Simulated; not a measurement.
Crystal: NbH.

```xyz
2
Lattice="-1.6070 1.6070 1.9843 1.6070 -1.6070 1.9843 1.6070 1.6070 -1.9843" Properties=species:S:1:pos:R:3 pbc="T T T"
Nb    0.0000    0.0000    0.0000
H     0.0000    0.0000    1.9843
```

The cell comes from a database or a generator and needn't be the stable form of this composition.

Program: an electronic-structure code. Alike in all runs: task single point; level HSE06 form with a typed share of exact exchange; potentials or basis built-in PAW; no spin polarisation; cell as given; k mesh 6 × 6 × 6; cutoff (eV) 420; smearing fermi-dirac 0.05 eV; the mesh is coarse, so values aren't converged.

Problem. Order these runs on this cell by their pressure, lowest first.
A. share of exact exchange 0.2
B. share of exact exchange 0.05
C. share of exact exchange 0.3
D. share of exact exchange 0.5

Solution. D (-10.5 GPa), C (-7.5 GPa), A (-5.7 GPa), B (-2.9 GPa).

Caveats: all runs use coarse meshes; the PAW data sets come from PBE, with cores solved anew for the run's functional, which leaves a small shift of forces and pressure; the thresholds are loose for stress.

Run times: 4 timed runs behind this (inputs of 2 atoms) needed 8.2 to 11 s of wall time each, on 2 threads of AMD EPYC 7R13 (Zen 3). Launch command: `dft run input.yaml --threads 2 --pin off --max-ram 5632MiB --backend cpu --events-out ev --progress --plain --runs-dir out`. The hosts were shared, so the times are rough. The program was a development build.
